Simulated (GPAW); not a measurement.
# TaN (P-6m2) in GPAW: settings compared

The runs below take TaN through relaxation of cell and atoms, with PBEsol, SCAN+D3.

Everything below comes from runs of GPAW 26.7.0. Logs are shortened: lines on timing, memory, paths and dates and some standing lists are left out, and cuts for length are marked. The log counts tension as positive stress, the text compression.

## (1) The structure

It takes space group P-6m2 (No. 187, hexagonal). The conventional cell has a = 2.938 Å, b = 2.938 Å, c = 2.883 Å, α = 90.00°, β = 90.00°, γ = 120.00°. Ta (site symmetry -6m2) is surrounded by 6 N at 2.23 Å. N (site symmetry -6m2) is surrounded by 6 Ta at 2.23 Å.

## (2) Relaxation of cell and atoms, PBEsol

The input, run.py:

```python
from ase.filters import FrechetCellFilter
from ase.io import read, write
from ase.optimize import BFGS
from gpaw import GPAW, PW, setup_paths

setup_paths.insert(0, '.')

atoms = read('POSCAR')

calc = GPAW(mode=PW(800),
            xc='PBEsol',
            kpts={'size': (7, 7, 7), 'gamma': True},
            occupations={'name': 'fermi-dirac', 'width': 0.05},
            nbands=19,
            convergence={'density': 1e-06, 'energy': 1e-06, 'eigenstates': 1e-10},
            maxiter=150,
            txt='gpaw.txt')
atoms.calc = calc
opt = BFGS(FrechetCellFilter(atoms), trajectory='relax.traj', logfile='-')
done = opt.run(fmax=0.05, steps=100)
calc.write('gs.gpw')
write('result.traj', atoms)
print('Converged:', done)
print('Cell:', atoms.cell.cellpar().round(4))
print('Volume:', round(atoms.get_volume(), 4))
print(atoms.get_scaled_positions().round(5))
```

The input, POSCAR:

```
TaN
1.0
    2.9380000000      0.0000000000      0.0000000000
   -1.4690000000      2.5443826363      0.0000000000
    0.0000000000      0.0000000000      2.8830000000
Ta N
1 1
Direct
    0.0000000000      0.0000000000      0.5000000000
    0.6666666667      0.3333333333      0.0000000000
```

Potentials or basis: PAW data sets generated in the run's folder for this functional, pw.

Command:

```bash
$ gpaw-setup -f PBEsol N Ta
$ OMP_NUM_THREADS=1 python run.py
```

gpaw.txt:

```text
__  _  _
 | _ |_)|_||  |
 |__||  | ||/\| - 26.7.0

Input parameters:
  mode=PW(ecut=800.0),
  convergence={'density': 1e-06, 'energy': 1e-06, 'eigenstates': 1e-10},
  kpts=MonkhorstPack(size=(7, 7, 7), gamma=True),
  maxiter=150,
  nbands=19,
  occupations=Occupations(name='fermi-dirac', width=0.05),
  xc=XC(name='PBEsol')

Diagonalizing LCAO Hamiltonian
Converting LCAO to pw mode

       Ta

           N

Atoms  # Å, Bohr magnetons
|   | symbol |        x |        y |        z |    initial magnetic moments |
|---|--------|----------|----------|----------|-----------------------------|
| 0 |     Ta | 0.000000 | 0.000000 | 1.441500 | ( 0.0000,  0.0000,  0.0000) |
| 1 |      N | 1.469000 | 0.848128 | 0.000000 | ( 0.0000,  0.0000,  0.0000) |

Unit cell  # Å
| periodic |         x |        y |        z |  lengths |     angles |
|----------|-----------|----------|----------|----------|------------|
|      yes |  2.938000 | 0.000000 | 0.000000 | 2.938000 |  90.000000 |
|      yes | -1.469000 | 2.544383 | 0.000000 | 2.938000 |  90.000000 |
|      yes |  0.000000 | 0.000000 | 2.883000 | 2.883000 | 120.000000 |

Number of symmetries: 12
Symmetry operations  # r_c * U_cc + t_c -> r_c
|    | kind |            matrix            |
|----|------|------------------------------|
|  0 |  σ   |  1, 1, 0,  0,-1, 0,  0, 0, 1 |
|  1 |  C2  |  1, 1, 0,  0,-1, 0,  0, 0,-1 |
|  2 |  E   |  1, 0, 0,  0, 1, 0,  0, 0, 1 |
|  3 |  σ   |  1, 0, 0,  0, 1, 0,  0, 0,-1 |
|  4 |  C3  |  0, 1, 0, -1,-1, 0,  0, 0, 1 |
|  5 |  S3  |  0, 1, 0, -1,-1, 0,  0, 0,-1 |
|  6 |  σ   |  0,-1, 0, -1, 0, 0,  0, 0, 1 |
|  7 |  C2  |  0,-1, 0, -1, 0, 0,  0, 0,-1 |
|  8 |  σ   | -1, 0, 0,  1, 1, 0,  0, 0, 1 |
|  9 |  C2  | -1, 0, 0,  1, 1, 0,  0, 0,-1 |
| 10 |  C3  | -1,-1, 0,  1, 0, 0,  0, 0, 1 |
| 11 |  S3  | -1,-1, 0,  1, 0, 0,  0, 0,-1 |

BZ-sampling:
  Number of BZ points: 343
  Number of IBZ points: 32

  Monkhorst-Pack size: [7, 7, 7]
  Monkhorst-Pack shift: [0, 0, 0]

K-points  # in reciprocal-cell coordinates
|     |                                coordinates |     weight |
|-----|--------------------------------------------|------------|
|   0 | (  0.00000000,   0.00000000,   0.00000000) | 0.00291545 |
|   1 | (  0.00000000,   0.00000000,   0.14285714) | 0.00583090 |
|   2 | (  0.00000000,   0.00000000,   0.28571429) | 0.00583090 |
|   3 | (  0.00000000,   0.00000000,   0.42857143) | 0.00583090 |
|   4 | (  0.14285714,   0.00000000,   0.00000000) | 0.01749271 |
|   5 | (  0.14285714,   0.00000000,   0.14285714) | 0.03498542 |
|   6 | (  0.14285714,   0.00000000,   0.28571429) | 0.03498542 |
|   7 | (  0.14285714,   0.00000000,   0.42857143) | 0.03498542 |
|   8 | (  0.28571429,  -0.14285714,   0.00000000) | 0.01749271 |
|   9 | (  0.28571429,  -0.14285714,   0.14285714) | 0.03498542 |
| ... |                                            |            |
|  31 | (  0.42857143,   0.42857143,   0.42857143) | 0.03498542 |

Plane wave coefficients: 1129
Cutoff: 800.0 eV

Spin-components: 1 (collinear spins)
Bands:           19
Projectors:      11
Spin-degeneracy: 2
Datatype:        complex128

Parallelization:
  kpt:    1
  domain: 1
  band:   1

Density:
  Valence electrons: 18.0
  Components: 1
  Grid points: [20 20 20]
  Charge: 0.0  # |e|

Potential:
  Grid points: [20 20 20]
[... 101 lines left out ...]
Converged in 11 steps
Energy contributions relative to reference atoms: (reference = -425522.110399)

Energy contributions:
  Kinetic:          18.130392
  Coulomb:         -19.623833
  Zero:             -0.113973
  External:          0.000000
  Xc:              -20.315861
  Entropy:          -0.000348
  Spinorbit:         0.000000
  ----------------------------
  Free energy:     -21.923622
  Extrapolated:    -21.923448

dipole moment: (-4.709711, -9.461086, -7.155516)  # |e|*Ang

Fermi level: 14.128
Eigenvalues  # (at kpt = [0.000, 0.000, 0.000])
| band index |      eig [eV] | occ [0-2] |
|------------|---------------|-----------|
|          0 |       -54.238 |     2.000 |
|          1 |       -20.794 |     2.000 |
|          2 |       -20.521 |     2.000 |
|          3 |       -20.521 |     2.000 |
|          4 |        -3.666 |     2.000 |
|          5 |         9.476 |     2.000 |
[... 9 lines left out ...]
|         15 |        30.260 |     0.000 |
|         16 |        30.260 |     0.000 |
|        ... |               |           |
|         18 |        37.296 |     0.000 |

No gap
No difference between direct/indirect transitions

Stress tensor  # eV/Ang^3
|         x |        y |        z |
|-----------|----------|----------|
|  0.029090 | 0.000000 | 0.000000 |
| -0.000000 | 0.029090 | 0.000000 |
|  0.000000 | 0.000000 | 0.034172 |

Forces  # eV/Ang
|        x |        y |       z |
|----------|----------|---------|
| -0.00000 | -0.00000 | 0.00000 |  # Ta   0
| -0.00000 |  0.00000 | 0.00000 |  # N    1

Interpolating wave functions to new cell

       Ta

           N

Atoms  # Å, Bohr magnetons
|   | symbol |         x |         y |        z |    initial magnetic moments |
|---|--------|-----------|-----------|----------|-----------------------------|
| 0 |     Ta | -0.000000 | -0.000000 | 1.437714 | ( 0.0000,  0.0000,  0.0000) |
| 1 |      N |  1.465714 |  0.846231 | 0.000000 | ( 0.0000,  0.0000,  0.0000) |

Unit cell  # Å
| periodic |         x |        y |        z |  lengths |     angles |
|----------|-----------|----------|----------|----------|------------|
|      yes |  2.931429 | 0.000000 | 0.000000 | 2.931429 |  90.000000 |
|      yes | -1.465714 | 2.538692 | 0.000000 | 2.931429 |  90.000000 |
|      yes |  0.000000 | 0.000000 | 2.875427 | 2.875427 | 120.000000 |

Number of symmetries: 12
Symmetry operations  # r_c * U_cc + t_c -> r_c
|    | kind |            matrix            |
|----|------|------------------------------|
|  0 |  σ   |  1, 1, 0,  0,-1, 0,  0, 0, 1 |
|  1 |  C2  |  1, 1, 0,  0,-1, 0,  0, 0,-1 |
|  2 |  E   |  1, 0, 0,  0, 1, 0,  0, 0, 1 |
|  3 |  σ   |  1, 0, 0,  0, 1, 0,  0, 0,-1 |
|  4 |  C3  |  0, 1, 0, -1,-1, 0,  0, 0, 1 |
|  5 |  S3  |  0, 1, 0, -1,-1, 0,  0, 0,-1 |
|  6 |  σ   |  0,-1, 0, -1, 0, 0,  0, 0, 1 |
|  7 |  C2  |  0,-1, 0, -1, 0, 0,  0, 0,-1 |
|  8 |  σ   | -1, 0, 0,  1, 1, 0,  0, 0, 1 |
|  9 |  C2  | -1, 0, 0,  1, 1, 0,  0, 0,-1 |
| 10 |  C3  | -1,-1, 0,  1, 0, 0,  0, 0, 1 |
| 11 |  S3  | -1,-1, 0,  1, 0, 0,  0, 0,-1 |

BZ-sampling:
  Number of BZ points: 343
  Number of IBZ points: 32

  Monkhorst-Pack size: [7, 7, 7]
  Monkhorst-Pack shift: [0, 0, 0]

K-points  # in reciprocal-cell coordinates
|     |                                coordinates |     weight |
|-----|--------------------------------------------|------------|
|   0 | (  0.00000000,   0.00000000,   0.00000000) | 0.00291545 |
|   1 | (  0.00000000,   0.00000000,   0.14285714) | 0.00583090 |
|   2 | (  0.00000000,   0.00000000,   0.28571429) | 0.00583090 |
|   3 | (  0.00000000,   0.00000000,   0.42857143) | 0.00583090 |
|   4 | (  0.14285714,   0.00000000,   0.00000000) | 0.01749271 |
|   5 | (  0.14285714,   0.00000000,   0.14285714) | 0.03498542 |
|   6 | (  0.14285714,   0.00000000,   0.28571429) | 0.03498542 |
|   7 | (  0.14285714,   0.00000000,   0.42857143) | 0.03498542 |
|   8 | (  0.28571429,  -0.14285714,   0.00000000) | 0.01749271 |
|   9 | (  0.28571429,  -0.14285714,   0.14285714) | 0.03498542 |
| ... |                                            |            |
|  31 | (  0.42857143,   0.42857143,   0.42857143) | 0.03498542 |

Plane wave coefficients: 1119
Cutoff: 800.0 eV

Spin-components: 1 (collinear spins)
Bands:           19
Projectors:      11
Spin-degeneracy: 2
Datatype:        complex128

Parallelization:
  kpt:    1
  domain: 1
  band:   1

Density:
  Valence electrons: 18.0
  Components: 1
  Grid points: [20 20 20]
  Charge: 0.0  # |e|

Potential:
  Grid points: [20 20 20]
[... 99 lines left out ...]
Converged in 9 steps
Energy contributions relative to reference atoms: (reference = -425522.110399)

Energy contributions:
  Kinetic:          19.674773
  Coulomb:         -20.918140
  Zero:             -0.114227
  External:          0.000000
  Xc:              -20.568592
  Entropy:          -0.000331
  Spinorbit:         0.000000
  ----------------------------
  Free energy:     -21.926517
  Extrapolated:    -21.926351

dipole moment: (-4.694489, -9.441109, -7.136264)  # |e|*Ang

Fermi level: 14.246
Eigenvalues  # (at kpt = [0.000, 0.000, 0.000])
| band index |      eig [eV] | occ [0-2] |
|------------|---------------|-----------|
|          0 |       -54.101 |     2.000 |
|          1 |       -20.657 |     2.000 |
|          2 |       -20.382 |     2.000 |
|          3 |       -20.382 |     2.000 |
|          4 |        -3.604 |     2.000 |
|          5 |         9.557 |     2.000 |
[... 9 lines left out ...]
|         15 |        30.441 |     0.000 |
|         16 |        30.441 |     0.000 |
|        ... |               |           |
|         18 |        37.489 |     0.000 |

No gap
No difference between direct/indirect transitions

Stress tensor  # eV/Ang^3
|        x |         y |        z |
|----------|-----------|----------|
| 0.014674 | -0.000000 | 0.000000 |
| 0.000000 |  0.014674 | 0.000000 |
| 0.000000 |  0.000000 | 0.016418 |

Forces  # eV/Ang
|        x |       y |       z |
|----------|---------|---------|
| -0.00000 | 0.00000 | 0.00000 |  # Ta   0
| -0.00000 | 0.00000 | 0.00000 |  # N    1

Interpolating wave functions to new cell

       Ta

           N

Atoms  # Å, Bohr magnetons
|   | symbol |         x |         y |         z |    initial magnetic moments |
|---|--------|-----------|-----------|-----------|-----------------------------|
| 0 |     Ta | -0.000000 | -0.000000 |  1.434171 | ( 0.0000,  0.0000,  0.0000) |
| 1 |      N |  1.462486 |  0.844367 | -0.000000 | ( 0.0000,  0.0000,  0.0000) |

Unit cell  # Å
| periodic |         x |        y |        z |  lengths |     angles |
|----------|-----------|----------|----------|----------|------------|
|      yes |  2.924972 | 0.000000 | 0.000000 | 2.924972 |  90.000000 |
|      yes | -1.462486 | 2.533100 | 0.000000 | 2.924972 |  90.000000 |
|      yes |  0.000000 | 0.000000 | 2.868341 | 2.868341 | 120.000000 |

Number of symmetries: 12
Symmetry operations  # r_c * U_cc + t_c -> r_c
|    | kind |            matrix            |
|----|------|------------------------------|
|  0 |  σ   |  1, 1, 0,  0,-1, 0,  0, 0, 1 |
|  1 |  C2  |  1, 1, 0,  0,-1, 0,  0, 0,-1 |
|  2 |  E   |  1, 0, 0,  0, 1, 0,  0, 0, 1 |
|  3 |  σ   |  1, 0, 0,  0, 1, 0,  0, 0,-1 |
|  4 |  C3  |  0, 1, 0, -1,-1, 0,  0, 0, 1 |
|  5 |  S3  |  0, 1, 0, -1,-1, 0,  0, 0,-1 |
|  6 |  σ   |  0,-1, 0, -1, 0, 0,  0, 0, 1 |
|  7 |  C2  |  0,-1, 0, -1, 0, 0,  0, 0,-1 |
|  8 |  σ   | -1, 0, 0,  1, 1, 0,  0, 0, 1 |
|  9 |  C2  | -1, 0, 0,  1, 1, 0,  0, 0,-1 |
| 10 |  C3  | -1,-1, 0,  1, 0, 0,  0, 0, 1 |
| 11 |  S3  | -1,-1, 0,  1, 0, 0,  0, 0,-1 |

BZ-sampling:
  Number of BZ points: 343
  Number of IBZ points: 32

  Monkhorst-Pack size: [7, 7, 7]
  Monkhorst-Pack shift: [0, 0, 0]

K-points  # in reciprocal-cell coordinates
|     |                                coordinates |     weight |
|-----|--------------------------------------------|------------|
|   0 | (  0.00000000,   0.00000000,   0.00000000) | 0.00291545 |
|   1 | (  0.00000000,   0.00000000,   0.14285714) | 0.00583090 |
|   2 | (  0.00000000,   0.00000000,   0.28571429) | 0.00583090 |
|   3 | (  0.00000000,   0.00000000,   0.42857143) | 0.00583090 |
|   4 | (  0.14285714,   0.00000000,   0.00000000) | 0.01749271 |
|   5 | (  0.14285714,   0.00000000,   0.14285714) | 0.03498542 |
|   6 | (  0.14285714,   0.00000000,   0.28571429) | 0.03498542 |
|   7 | (  0.14285714,   0.00000000,   0.42857143) | 0.03498542 |
|   8 | (  0.28571429,  -0.14285714,   0.00000000) | 0.01749271 |
|   9 | (  0.28571429,  -0.14285714,   0.14285714) | 0.03498542 |
| ... |                                            |            |
|  31 | (  0.42857143,   0.42857143,   0.42857143) | 0.03498542 |

Plane wave coefficients: 1117
Cutoff: 800.0 eV

Spin-components: 1 (collinear spins)
Bands:           19
Projectors:      11
Spin-degeneracy: 2
Datatype:        complex128

Parallelization:
  kpt:    1
  domain: 1
  band:   1

Density:
  Valence electrons: 18.0
  Components: 1
  Grid points: [20 20 20]
  Charge: 0.0  # |e|

Potential:
  Grid points: [20 20 20]
[... 99 lines left out ...]
Converged in 9 steps
Energy contributions relative to reference atoms: (reference = -425522.110399)

Energy contributions:
  Kinetic:          21.190168
  Coulomb:         -22.187672
  Zero:             -0.114427
  External:          0.000000
  Xc:              -20.814790
  Entropy:          -0.000317
  Spinorbit:         0.000000
  ----------------------------
  Free energy:     -21.927039
  Extrapolated:    -21.926880

dipole moment: (-4.679469, -9.421518, -7.118239)  # |e|*Ang

Fermi level: 14.361
Eigenvalues  # (at kpt = [0.000, 0.000, 0.000])
| band index |      eig [eV] | occ [0-2] |
|------------|---------------|-----------|
|          0 |       -53.969 |     2.000 |
|          1 |       -20.523 |     2.000 |
|          2 |       -20.246 |     2.000 |
|          3 |       -20.246 |     2.000 |
|          4 |        -3.543 |     2.000 |
|          5 |         9.638 |     2.000 |
[... 9 lines left out ...]
|         15 |        30.619 |     0.000 |
|         16 |        30.619 |     0.000 |
|        ... |               |           |
|         18 |        37.676 |     0.000 |

No gap
No difference between direct/indirect transitions

Stress tensor  # eV/Ang^3
|        x |        y |         z |
|----------|----------|-----------|
| 0.000145 | 0.000000 |  0.000000 |
| 0.000000 | 0.000145 |  0.000000 |
| 0.000000 | 0.000000 | -0.000966 |

Forces  # eV/Ang
|        x |       y |       z |
|----------|---------|---------|
| -0.00000 | 0.00000 | 0.00000 |  # Ta   0
|  0.00000 | 0.00000 | 0.00000 |  # N    1

# Writing to gs.gpw (mode='')
```

It took 20 s on 1 thread of Intel Xeon 6975P-C (Granite Rapids), shared host; peak memory 0.18 GiB.

Results:

* Free energy: -21.9270 eV
* Relaxed volume: 10.63 Å³/atom
* Relaxed cell: a = 2.925 Å, b = 2.925 Å, c = 2.868 Å, α = 90.00°, β = 90.00°, γ = 120.00°
* Space group after relaxing (to 0.05 Å): P-6m2 (No. 187)
* Energy gained by relaxing: 1.7 meV/atom
* Ionic steps: 3
* Pressure after relaxing: 0.0 GPa
* Band gap on the k mesh: none (metal or under the smearing width)

The path:
```tsv
step	energy change (eV)	largest force (eV/Å)	pressure (GPa)	volume (Å³)
1	0.0000	0.0000	-4.93	21.55
2	-0.0029	0.0000	-2.44	21.40
3	-0.0034	0.0000	0.04	21.25
```

Final structure:
```
Ta N
1.0
     2.92497    0.00000    0.00000
    -1.46249    2.53310    0.00000
     0.00000    0.00000    2.86834
Ta N
1 1
Direct
  0.00000 0.00000 0.50000
  0.66667 0.33333 0.00000
```

Levels at points of the mesh, in eV from the Fermi level:
| k point | band 5 | band 6 | band 7 | band 8 | band 9 | band 10 | band 11 | band 12 | band 13 | band 14 |
| --- | --- | --- | --- | --- | --- | --- | --- | --- | --- | --- |
| (0.00, 0.00, 0.00) | -17.90 | -4.72 | -4.72 | -4.37 | -3.04 | 2.22 | 3.54 | 3.54 | 3.93 | 3.93 |

Caveat: the real-space grid changes only in steps as the cell moves.

## (3) Relaxation of cell and atoms, SCAN+D3

The input, run.py:

```python
from ase import Atoms
from ase.calculators.mixing import SumCalculator
from ase.filters import FrechetCellFilter
from ase.io import write
from ase.optimize import BFGS
from dftd3.ase import DFTD3
from gpaw import GPAW, PW

atoms = Atoms(['Ta', 'N'],
              cell=[[2.938, 0.0, 0.0],
                    [-1.469, 2.5443826363, 0.0],
                    [0.0, 0.0, 2.883]],
              scaled_positions=[[0.0, 0.0, 0.5],
                                [0.6666666667, 0.3333333333, 0.0]],
              pbc=True)

calc = GPAW(mode=PW(800),
            xc='MGGA_X_SCAN+MGGA_C_SCAN',
            kpts={'size': (7, 7, 7), 'gamma': True},
            occupations={'name': 'fermi-dirac', 'width': 0.05},
            nbands=19,
            convergence={'density': 1e-05, 'energy': 1e-05},
            maxiter=150,
            txt='gpaw.txt')
atoms.calc = SumCalculator([calc, DFTD3(method='scan', damping='d3zero')])
opt = BFGS(FrechetCellFilter(atoms), trajectory='relax.traj', logfile='-')
done = opt.run(fmax=0.02, steps=100)
calc.write('gs.gpw')
write('result.traj', atoms)
print('Converged:', done)
print('Cell:', atoms.cell.cellpar().round(4))
print('Volume:', round(atoms.get_volume(), 4))
print(atoms.get_scaled_positions().round(5))
```

Potentials or basis: GPAW PAW data sets (gpaw-data 1.2.1), pw.

Command:

```bash
$ OMP_NUM_THREADS=1 python run.py
```

Run time: 68 s. Hardware: 1 thread of Intel Xeon 6975P-C (Granite Rapids), shared host; peak memory 0.69 GiB.

The run converged. Its results:

```
Free energy                            : -56.0277 eV
Relaxed volume                         : 10.60 Å³/atom
Relaxed cell                           : a = 2.922 Å, b = 2.922 Å, c = 2.869 Å, α = 90.00°, β = 90.00°, γ = 120.00°
Space group after relaxing (to 0.05 Å) : P-6m2 (No. 187)
Energy gained by relaxing              : 2.5 meV/atom
Ionic steps                            : 4
Pressure after relaxing                : 0.0 GPa
Band gap on the k mesh                 : none (metal or under the smearing width)
Dispersion energy per atom             : -0.116 eV
```

Stress tensor (GPa, compression positive):
```
-0.10  0.00  0.00
 0.00 -0.10  0.00
 0.00  0.00  0.22
```

Step by step:
| step | energy change (eV) | largest force (eV/Å) | pressure (GPa) | volume (Å³) |
| --- | --- | --- | --- | --- |
| 1 | 0.0000 | 0.0000 | -5.78 | 21.55 |
| 2 | -0.0041 | 0.0000 | -2.81 | 21.37 |
| 3 | -0.0049 | 0.0000 | 0.05 | 21.21 |
| 4 | -0.0049 | 0.0000 | 0.01 | 21.21 |

Final structure:
```yaml
crystal:
  lattice:
    - [2.92178, 0.00000, 0.00000]
    - [-1.46089, 2.53033, 0.00000]
    - [0.00000, 0.00000, 2.86885]
  atoms:
    - { symbol: Ta, position: [0.00000, 0.00000, 0.50000] }
    - { symbol: N, position: [0.66667, 0.33333, 0.00000] }
```

Levels at points of the mesh, in eV from the Fermi level:
```csv
k point,band 6,band 7,band 8,band 9,band 10,band 11,band 12,band 13
"(0.00, 0.00, 0.00)",-4.96,-4.95,-4.55,-3.20,2.44,3.73,3.74,4.23
```

Caveat: the real-space grid changes only in steps as the cell moves; the PAW data sets were made with another functional, which shifts forces and pressure a little; pairwise dispersion overbinds metals, which lowers pressure and volume. The run has no spin-orbit coupling, so splittings on Ta are missing.
